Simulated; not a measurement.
## AlRh under changes of volume

One of the cells (13.196 Å³/atom); the others are scaled copies at fixed shape and fractional positions:

```
CELL_PARAMETERS angstrom
2.97732 0.00000 0.00000
0.00000 2.97732 0.00000
0.00000 0.00000 2.97732
ATOMIC_POSITIONS crystal
Rh 0.50000 0.50000 0.50000
Al 0.00000 0.00000 0.00000
```

The cell comes from a database or a generator and needn't be the stable form of this composition.

* Program: an electronic-structure code
* Functional: PBEsol
* Potentials or basis: built-in PAW
* Cutoff: 420 eV (not typed: the program's choice for these potentials)
* k mesh: 9 × 9 × 9
* Occupations: fermi-dirac, width 0.05 eV
* Spin: no spin polarisation

| volume (Å³/atom) | energy over the lowest point (meV/atom) | pressure (GPa) |
| --- | --- | --- |
| 12.404 | 28.30 | 13.5 |
| 12.668 | ? | ? |
| 12.932 | 1.48 | 3.2 |
| 13.196 | 0.00 | -1.2 |
| 13.460 | 5.34 | -5.1 |
| 13.724 | 16.80 | -8.7 |
| 13.988 | 33.75 | -11.8 |

What does the run at 12.668 Å³/atom give?

Energy over the lowest point 10.61 meV/atom; pressure 8.1 GPa.

Worked out: A Birch-Murnaghan fit of order 3 (a polynomial in V^(-2/3)) to the other rows has its minimum at 13.12 Å³/atom with B0 = V·E''(V) = 213 GPa and B' = 4.5. It gives 10.62 meV/atom at 12.668 Å³/atom, against the run's 10.61, and -dE/dV = 8.0 GPa, against 8.1.

Energies are extrapolated to zero smearing.

Caveats: the PAW data sets come from PBE, with cores solved anew for the run's functional, which leaves a small shift of forces and pressure.

Time and hardware: 7 timed runs behind this (PBEsol single point; inputs of 2 atoms) took 1.3 to 2 s of wall time each (median 1.5 s), on one thread of Intel Xeon at 2.3 GHz. Launch command: `dft run input.yaml --threads 1 --pin off --max-ram 3584MiB --backend cpu --events-out ev --progress --plain --runs-dir out`. The hosts were shared, so the times are rough. The program was a development build.
